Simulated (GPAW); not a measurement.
# Sb (Pm-3m) in GPAW: settings compared

One crystal, Sb, is run at these levels: PBEsol+D3(BJ), PBEsol+D3(BJ)+ATM, PBEsol+D4; tasks: relaxation of cell and atoms.

Everything below comes from runs of GPAW 26.7.0. Logs are shortened: lines on timing, memory, paths and dates and some standing lists are left out, and cuts for length are marked. The log counts tension as positive stress, the text compression.

## Step 1: The crystal as given

It takes space group Pm-3m (No. 221, cubic). The conventional cell has a = 3.160 Å, b = 3.160 Å, c = 3.160 Å, α = 90.00°, β = 90.00°, γ = 90.00°. Sb (site symmetry m-3m) is surrounded by 6 Sb at 3.16 Å.

This isn't the form of Sb at room conditions, which is rhombohedral.

## Step 2: Relaxation of cell and atoms, PBEsol+D3(BJ)

run.py

```python
from ase import Atoms
from ase.calculators.mixing import SumCalculator
from ase.filters import FrechetCellFilter
from ase.io import write
from ase.optimize import BFGS
from dftd3.ase import DFTD3
from gpaw import GPAW, PW, setup_paths

setup_paths.insert(0, '.')

atoms = Atoms(['Sb'],
              cell=[[3.16, 0.0, 0.0],
                    [0.0, 3.16, 0.0],
                    [0.0, 0.0, 3.16]],
              scaled_positions=[[0.0, 0.0, 0.0]],
              pbc=True)

calc = GPAW(mode=PW(600),
            xc='PBEsol',
            kpts={'size': (8, 8, 8), 'gamma': True},
            occupations={'name': 'fermi-dirac', 'width': 0.05},
            nbands=15,
            convergence={'density': 1e-05, 'forces': 0.0001},
            maxiter=150,
            txt='gpaw.txt')
atoms.calc = SumCalculator([calc, DFTD3(method='pbesol', damping='d3bj')])
opt = BFGS(FrechetCellFilter(atoms), trajectory='relax.traj', logfile='-')
done = opt.run(fmax=0.02, steps=60)
calc.write('gs.gpw')
write('result.traj', atoms)
print('Converged:', done)
print('Cell:', atoms.cell.cellpar().round(4))
print('Volume:', round(atoms.get_volume(), 4))
print(atoms.get_scaled_positions().round(5))
```

Potentials or basis: PAW data sets generated in the run's folder for this functional, pw.

On the command line:

```bash
$ gpaw-setup -f PBEsol Sb
$ OMP_NUM_THREADS=1 python run.py
```

gpaw.txt:

```text
__  _  _
 | _ |_)|_||  |
 |__||  | ||/\| - 26.7.0

Input parameters:
  mode=PW(ecut=600.0),
  convergence={'density': 1e-05, 'forces': 0.0001},
  kpts=MonkhorstPack(size=(8, 8, 8), gamma=True),
  maxiter=150,
  nbands=15,
  occupations=Occupations(name='fermi-dirac', width=0.05),
  xc=XC(name='PBEsol')

Diagonalizing LCAO Hamiltonian
Converting LCAO to pw mode
   .-------.
  /|       |
 * |       |
 | |       |
 | .-------.
 |/       /
 Sb------*

Atoms  # Å, Bohr magnetons
|   | symbol |        x |        y |        z |    initial magnetic moments |
|---|--------|----------|----------|----------|-----------------------------|
| 0 |     Sb | 0.000000 | 0.000000 | 0.000000 | ( 0.0000,  0.0000,  0.0000) |

Unit cell  # Å
| periodic |        x |        y |        z |  lengths |    angles |
|----------|----------|----------|----------|----------|-----------|
|      yes | 3.160000 | 0.000000 | 0.000000 | 3.160000 | 90.000000 |
|      yes | 0.000000 | 3.160000 | 0.000000 | 3.160000 | 90.000000 |
|      yes | 0.000000 | 0.000000 | 3.160000 | 3.160000 | 90.000000 |

Number of symmetries: 48
Symmetry operations  # r_c * U_cc + t_c -> r_c
|    | kind |            matrix            |
|----|------|------------------------------|
|  0 |  E   |  1, 0, 0,  0, 1, 0,  0, 0, 1 |
|  1 |  σ   |  1, 0, 0,  0, 1, 0,  0, 0,-1 |
|  2 |  σ   |  1, 0, 0,  0, 0, 1,  0, 1, 0 |
|  3 |  C4  |  1, 0, 0,  0, 0, 1,  0,-1, 0 |
|  4 |  C4  |  1, 0, 0,  0, 0,-1,  0, 1, 0 |
|  5 |  σ   |  1, 0, 0,  0, 0,-1,  0,-1, 0 |
|  6 |  σ   |  1, 0, 0,  0,-1, 0,  0, 0, 1 |
|  7 |  C2  |  1, 0, 0,  0,-1, 0,  0, 0,-1 |
|  8 |  σ   |  0, 1, 0,  1, 0, 0,  0, 0, 1 |
|  9 |  C2  |  0, 1, 0,  1, 0, 0,  0, 0,-1 |
| 10 |  C3  |  0, 1, 0,  0, 0, 1,  1, 0, 0 |
| 11 |  S6  |  0, 1, 0,  0, 0, 1, -1, 0, 0 |
| 12 |  S6  |  0, 1, 0,  0, 0,-1,  1, 0, 0 |
| 13 |  C3  |  0, 1, 0,  0, 0,-1, -1, 0, 0 |
| 14 |  C4  |  0, 1, 0, -1, 0, 0,  0, 0, 1 |
| 15 |  S4  |  0, 1, 0, -1, 0, 0,  0, 0,-1 |
| 16 |  C3  |  0, 0, 1,  1, 0, 0,  0, 1, 0 |
| 17 |  S6  |  0, 0, 1,  1, 0, 0,  0,-1, 0 |
| 18 |  σ   |  0, 0, 1,  0, 1, 0,  1, 0, 0 |
| 19 |  C4  |  0, 0, 1,  0, 1, 0, -1, 0, 0 |
| 20 |  C2  |  0, 0, 1,  0,-1, 0,  1, 0, 0 |
| 21 |  S4  |  0, 0, 1,  0,-1, 0, -1, 0, 0 |
| 22 |  S6  |  0, 0, 1, -1, 0, 0,  0, 1, 0 |
| 23 |  C3  |  0, 0, 1, -1, 0, 0,  0,-1, 0 |
| 24 |  S6  |  0, 0,-1,  1, 0, 0,  0, 1, 0 |
[... 163 lines left out ...]
Fermi level: 5.903
Eigenvalues  # (at kpt = [0.000, 0.000, 0.000])
| band index |      eig [eV] | occ [0-2] |
|------------|---------------|-----------|
|          0 |       -23.087 |     2.000 |
|          1 |       -23.087 |     2.000 |
|          2 |       -22.942 |     2.000 |
|          3 |       -22.942 |     2.000 |
|          4 |       -22.942 |     2.000 |
|          5 |        -6.004 |     2.000 |
|          6 |         9.069 |     0.000 |
|          7 |         9.069 |     0.000 |
|          8 |         9.069 |     0.000 |
|          9 |        13.027 |     0.000 |
|         10 |        13.027 |     0.000 |
|         11 |        13.761 |     0.000 |
|         12 |        26.105 |     0.000 |
|         13 |        26.119 |     0.000 |
|         14 |        26.127 |     0.000 |

No gap
No difference between direct/indirect transitions

Stress tensor  # eV/Ang^3
|        x |        y |        z |
|----------|----------|----------|
| 0.030654 | 0.000000 | 0.000000 |
| 0.000000 | 0.030654 | 0.000000 |
| 0.000000 | 0.000000 | 0.030654 |

Forces  # eV/Ang
|       x |       y |       z |
|---------|---------|---------|
| 0.00000 | 0.00000 | 0.00000 |  # Sb   0

Interpolating wave functions to new cell

       Sb

Atoms  # Å, Bohr magnetons
|   | symbol |        x |        y |        z |    initial magnetic moments |
|---|--------|----------|----------|----------|-----------------------------|
| 0 |     Sb | 0.000000 | 0.000000 | 0.000000 | ( 0.0000,  0.0000,  0.0000) |

Unit cell  # Å
| periodic |         x |         y |         z |  lengths |    angles |
|----------|-----------|-----------|-----------|----------|-----------|
|      yes |  3.097525 | -0.000000 |  0.000000 | 3.097525 | 90.000000 |
|      yes | -0.000000 |  3.097525 | -0.000000 | 3.097525 | 90.000000 |
|      yes |  0.000000 | -0.000000 |  3.097525 | 3.097525 | 90.000000 |

Number of symmetries: 48
Symmetry operations  # r_c * U_cc + t_c -> r_c
|    | kind |            matrix            |
|----|------|------------------------------|
|  0 |  E   |  1, 0, 0,  0, 1, 0,  0, 0, 1 |
|  1 |  σ   |  1, 0, 0,  0, 1, 0,  0, 0,-1 |
|  2 |  σ   |  1, 0, 0,  0, 0, 1,  0, 1, 0 |
|  3 |  C4  |  1, 0, 0,  0, 0, 1,  0,-1, 0 |
|  4 |  C4  |  1, 0, 0,  0, 0,-1,  0, 1, 0 |
|  5 |  σ   |  1, 0, 0,  0, 0,-1,  0,-1, 0 |
|  6 |  σ   |  1, 0, 0,  0,-1, 0,  0, 0, 1 |
|  7 |  C2  |  1, 0, 0,  0,-1, 0,  0, 0,-1 |
|  8 |  σ   |  0, 1, 0,  1, 0, 0,  0, 0, 1 |
|  9 |  C2  |  0, 1, 0,  1, 0, 0,  0, 0,-1 |
| 10 |  C3  |  0, 1, 0,  0, 0, 1,  1, 0, 0 |
| 11 |  S6  |  0, 1, 0,  0, 0, 1, -1, 0, 0 |
| 12 |  S6  |  0, 1, 0,  0, 0,-1,  1, 0, 0 |
| 13 |  C3  |  0, 1, 0,  0, 0,-1, -1, 0, 0 |
| 14 |  C4  |  0, 1, 0, -1, 0, 0,  0, 0, 1 |
| 15 |  S4  |  0, 1, 0, -1, 0, 0,  0, 0,-1 |
| 16 |  C3  |  0, 0, 1,  1, 0, 0,  0, 1, 0 |
| 17 |  S6  |  0, 0, 1,  1, 0, 0,  0,-1, 0 |
| 18 |  σ   |  0, 0, 1,  0, 1, 0,  1, 0, 0 |
| 19 |  C4  |  0, 0, 1,  0, 1, 0, -1, 0, 0 |
| 20 |  C2  |  0, 0, 1,  0,-1, 0,  1, 0, 0 |
| 21 |  S4  |  0, 0, 1,  0,-1, 0, -1, 0, 0 |
| 22 |  S6  |  0, 0, 1, -1, 0, 0,  0, 1, 0 |
| 23 |  C3  |  0, 0, 1, -1, 0, 0,  0,-1, 0 |
| 24 |  S6  |  0, 0,-1,  1, 0, 0,  0, 1, 0 |
| 25 |  C3  |  0, 0,-1,  1, 0, 0,  0,-1, 0 |
| 26 |  C4  |  0, 0,-1,  0, 1, 0,  1, 0, 0 |
| 27 |  σ   |  0, 0,-1,  0, 1, 0, -1, 0, 0 |
| 28 |  S4  |  0, 0,-1,  0,-1, 0,  1, 0, 0 |
| 29 |  C2  |  0, 0,-1,  0,-1, 0, -1, 0, 0 |
| 30 |  C3  |  0, 0,-1, -1, 0, 0,  0, 1, 0 |
| 31 |  S6  |  0, 0,-1, -1, 0, 0,  0,-1, 0 |
| 32 |  C4  |  0,-1, 0,  1, 0, 0,  0, 0, 1 |
| 33 |  S4  |  0,-1, 0,  1, 0, 0,  0, 0,-1 |
[... 155 lines left out ...]
Fermi level: 6.609
Eigenvalues  # (at kpt = [0.000, 0.000, 0.000])
| band index |      eig [eV] | occ [0-2] |
|------------|---------------|-----------|
|          0 |       -22.449 |     2.000 |
|          1 |       -22.449 |     2.000 |
|          2 |       -22.271 |     2.000 |
|          3 |       -22.271 |     2.000 |
|          4 |       -22.271 |     2.000 |
|          5 |        -5.739 |     2.000 |
|          6 |         9.932 |     0.000 |
|          7 |         9.932 |     0.000 |
|          8 |         9.932 |     0.000 |
|          9 |        13.816 |     0.000 |
|         10 |        13.816 |     0.000 |
|         11 |        14.834 |     0.000 |
|         12 |        26.145 |     0.000 |
|         13 |        26.151 |     0.000 |
|         14 |        26.175 |     0.000 |

No gap
No difference between direct/indirect transitions

Stress tensor  # eV/Ang^3
|         x |         y |        z |
|-----------|-----------|----------|
|  0.012634 | -0.000000 | 0.000000 |
| -0.000000 |  0.012634 | 0.000000 |
|  0.000000 |  0.000000 | 0.012634 |

Forces  # eV/Ang
|       x |       y |       z |
|---------|---------|---------|
| 0.00000 | 0.00000 | 0.00000 |  # Sb   0

Interpolating wave functions to new cell

       Sb

Atoms  # Å, Bohr magnetons
|   | symbol |        x |        y |        z |    initial magnetic moments |
|---|--------|----------|----------|----------|-----------------------------|
| 0 |     Sb | 0.000000 | 0.000000 | 0.000000 | ( 0.0000,  0.0000,  0.0000) |

Unit cell  # Å
| periodic |        x |        y |        z |  lengths |    angles |
|----------|----------|----------|----------|----------|-----------|
|      yes | 3.007188 | 0.000000 | 0.000000 | 3.007188 | 90.000000 |
|      yes | 0.000000 | 3.007188 | 0.000000 | 3.007188 | 90.000000 |
|      yes | 0.000000 | 0.000000 | 3.007188 | 3.007188 | 90.000000 |

Number of symmetries: 48
Symmetry operations  # r_c * U_cc + t_c -> r_c
|    | kind |            matrix            |
|----|------|------------------------------|
|  0 |  E   |  1, 0, 0,  0, 1, 0,  0, 0, 1 |
|  1 |  σ   |  1, 0, 0,  0, 1, 0,  0, 0,-1 |
|  2 |  σ   |  1, 0, 0,  0, 0, 1,  0, 1, 0 |
|  3 |  C4  |  1, 0, 0,  0, 0, 1,  0,-1, 0 |
|  4 |  C4  |  1, 0, 0,  0, 0,-1,  0, 1, 0 |
|  5 |  σ   |  1, 0, 0,  0, 0,-1,  0,-1, 0 |
|  6 |  σ   |  1, 0, 0,  0,-1, 0,  0, 0, 1 |
|  7 |  C2  |  1, 0, 0,  0,-1, 0,  0, 0,-1 |
|  8 |  σ   |  0, 1, 0,  1, 0, 0,  0, 0, 1 |
|  9 |  C2  |  0, 1, 0,  1, 0, 0,  0, 0,-1 |
| 10 |  C3  |  0, 1, 0,  0, 0, 1,  1, 0, 0 |
| 11 |  S6  |  0, 1, 0,  0, 0, 1, -1, 0, 0 |
| 12 |  S6  |  0, 1, 0,  0, 0,-1,  1, 0, 0 |
[... 176 lines left out ...]
Fermi level: 7.746
Eigenvalues  # (at kpt = [0.000, 0.000, 0.000])
| band index |      eig [eV] | occ [0-2] |
|------------|---------------|-----------|
|          0 |       -21.461 |     2.000 |
|          1 |       -21.461 |     2.000 |
|          2 |       -21.219 |     2.000 |
|          3 |       -21.219 |     2.000 |
|          4 |       -21.219 |     2.000 |
|          5 |        -5.331 |     2.000 |
|          6 |        11.287 |     0.000 |
|          7 |        11.287 |     0.000 |
|          8 |        11.287 |     0.000 |
|          9 |        15.074 |     0.000 |
|         10 |        15.074 |     0.000 |
|         11 |        16.521 |     0.000 |
|         12 |        27.767 |     0.000 |
|         13 |        27.767 |     0.000 |
|         14 |        27.767 |     0.000 |

No gap
No difference between direct/indirect transitions

Stress tensor  # eV/Ang^3
|         x |         y |         z |
|-----------|-----------|-----------|
| -0.024778 |  0.000000 | -0.000000 |
|  0.000000 | -0.024778 |  0.000000 |
| -0.000000 |  0.000000 | -0.024778 |

Forces  # eV/Ang
|       x |       y |       z |
|---------|---------|---------|
| 0.00000 | 0.00000 | 0.00000 |  # Sb   0

Interpolating wave functions to new cell

       Sb

Atoms  # Å, Bohr magnetons
|   | symbol |        x |         y |        z |    initial magnetic moments |
|---|--------|----------|-----------|----------|-----------------------------|
| 0 |     Sb | 0.000000 | -0.000000 | 0.000000 | ( 0.0000,  0.0000,  0.0000) |

Unit cell  # Å
| periodic |        x |        y |        z |  lengths |    angles |
|----------|----------|----------|----------|----------|-----------|
|      yes | 3.022125 | 0.000000 | 0.000000 | 3.022125 | 90.000000 |
|      yes | 0.000000 | 3.022125 | 0.000000 | 3.022125 | 90.000000 |
|      yes | 0.000000 | 0.000000 | 3.022125 | 3.022125 | 90.000000 |

Number of symmetries: 48
Symmetry operations  # r_c * U_cc + t_c -> r_c
|    | kind |            matrix            |
|----|------|------------------------------|
|  0 |  E   |  1, 0, 0,  0, 1, 0,  0, 0, 1 |
|  1 |  σ   |  1, 0, 0,  0, 1, 0,  0, 0,-1 |
|  2 |  σ   |  1, 0, 0,  0, 0, 1,  0, 1, 0 |
|  3 |  C4  |  1, 0, 0,  0, 0, 1,  0,-1, 0 |
|  4 |  C4  |  1, 0, 0,  0, 0,-1,  0, 1, 0 |
|  5 |  σ   |  1, 0, 0,  0, 0,-1,  0,-1, 0 |
|  6 |  σ   |  1, 0, 0,  0,-1, 0,  0, 0, 1 |
|  7 |  C2  |  1, 0, 0,  0,-1, 0,  0, 0,-1 |
|  8 |  σ   |  0, 1, 0,  1, 0, 0,  0, 0, 1 |
|  9 |  C2  |  0, 1, 0,  1, 0, 0,  0, 0,-1 |
| 10 |  C3  |  0, 1, 0,  0, 0, 1,  1, 0, 0 |
| 11 |  S6  |  0, 1, 0,  0, 0, 1, -1, 0, 0 |
| 12 |  S6  |  0, 1, 0,  0, 0,-1,  1, 0, 0 |
| 13 |  C3  |  0, 1, 0,  0, 0,-1, -1, 0, 0 |
| 14 |  C4  |  0, 1, 0, -1, 0, 0,  0, 0, 1 |
| 15 |  S4  |  0, 1, 0, -1, 0, 0,  0, 0,-1 |
| 16 |  C3  |  0, 0, 1,  1, 0, 0,  0, 1, 0 |
| 17 |  S6  |  0, 0, 1,  1, 0, 0,  0,-1, 0 |
| 18 |  σ   |  0, 0, 1,  0, 1, 0,  1, 0, 0 |
| 19 |  C4  |  0, 0, 1,  0, 1, 0, -1, 0, 0 |
| 20 |  C2  |  0, 0, 1,  0,-1, 0,  1, 0, 0 |
| 21 |  S4  |  0, 0, 1,  0,-1, 0, -1, 0, 0 |
| 22 |  S6  |  0, 0, 1, -1, 0, 0,  0, 1, 0 |
| 23 |  C3  |  0, 0, 1, -1, 0, 0,  0,-1, 0 |
| 24 |  S6  |  0, 0,-1,  1, 0, 0,  0, 1, 0 |
| 25 |  C3  |  0, 0,-1,  1, 0, 0,  0,-1, 0 |
| 26 |  C4  |  0, 0,-1,  0, 1, 0,  1, 0, 0 |
| 27 |  σ   |  0, 0,-1,  0, 1, 0, -1, 0, 0 |
| 28 |  S4  |  0, 0,-1,  0,-1, 0,  1, 0, 0 |
[... 159 lines left out ...]
Fermi level: 7.546
Eigenvalues  # (at kpt = [0.000, 0.000, 0.000])
| band index |      eig [eV] | occ [0-2] |
|------------|---------------|-----------|
|          0 |       -21.629 |     2.000 |
|          1 |       -21.629 |     2.000 |
|          2 |       -21.399 |     2.000 |
|          3 |       -21.399 |     2.000 |
|          4 |       -21.399 |     2.000 |
|          5 |        -5.400 |     2.000 |
|          6 |        11.054 |     0.000 |
|          7 |        11.054 |     0.000 |
|          8 |        11.054 |     0.000 |
|          9 |        14.856 |     0.000 |
|         10 |        14.856 |     0.000 |
|         11 |        16.231 |     0.000 |
|         12 |        27.489 |     0.000 |
|         13 |        27.489 |     0.000 |
|         14 |        27.489 |     0.000 |

No gap
No difference between direct/indirect transitions

Stress tensor  # eV/Ang^3
|         x |         y |         z |
|-----------|-----------|-----------|
| -0.017692 | -0.000000 | -0.000000 |
| -0.000000 | -0.017692 |  0.000000 |
| -0.000000 |  0.000000 | -0.017692 |

Forces  # eV/Ang
|        x |       y |       z |
|----------|---------|---------|
| -0.00000 | 0.00000 | 0.00000 |  # Sb   0

# Writing to gs.gpw (mode='')
```

Run time: 19 s. Hardware: 1 thread of AMD EPYC 9R45 (Zen 5), shared host; peak memory 0.18 GiB.

What came out:

```yaml
Free_energy: -5.2802 eV
Relaxed_volume: 27.60 Å³/atom
Relaxed_cell: a = 3.022 Å, b = 3.022 Å, c = 3.022 Å, α = 90.00°, β = 90.00°, γ = 90.00°
Space_group_after_relaxing_to_0.05_Å: Pm-3m (No. 221)
Energy_gained_by_relaxing: 98.4 meV/atom
Ionic_steps: 4
Pressure_after_relaxing: -0.1 GPa
Band_gap_on_the_k_mesh: none (metal or under the smearing width)
Dispersion_energy_per_atom: -0.494 eV
```

Step by step:
```tsv
step	energy change (eV)	largest force (eV/Å)	pressure (GPa)	volume (Å³)
1	0.0000	0.0000	-7.10	31.55
2	-0.0671	0.0000	-4.50	29.72
3	-0.0970	0.0000	0.99	27.19
4	-0.0984	0.0000	-0.06	27.60
```

Final structure:
```
Sb
1.0
     3.02213    0.00000    0.00000
     0.00000    3.02213    0.00000
     0.00000    0.00000    3.02213
Sb
1
Direct
  0.00000 0.00000 0.00000
```

Levels at points of the mesh, in eV from the Fermi level:
```
           k point  band 5  band 6  band 7  band 8  band 9  band 10  band 11
(0.00, 0.00, 0.00)  -28.95  -12.95    3.51    3.51    3.51     7.31     7.31
(0.50, 0.00, 0.00)  -28.94  -10.21   -6.08    5.78    5.78     9.90    10.82
(0.50, 0.50, 0.00)  -28.86   -7.31   -3.83   -3.83    1.91     8.13    13.61
(0.50, 0.50, 0.50)  -28.85   -4.02   -1.71   -1.71   -1.71     4.83     4.83
```

Caveat: the real-space grid changes only in steps as the cell moves; pairwise dispersion overbinds metals, which lowers pressure and volume.

(Part 1 of 2 ends here.)
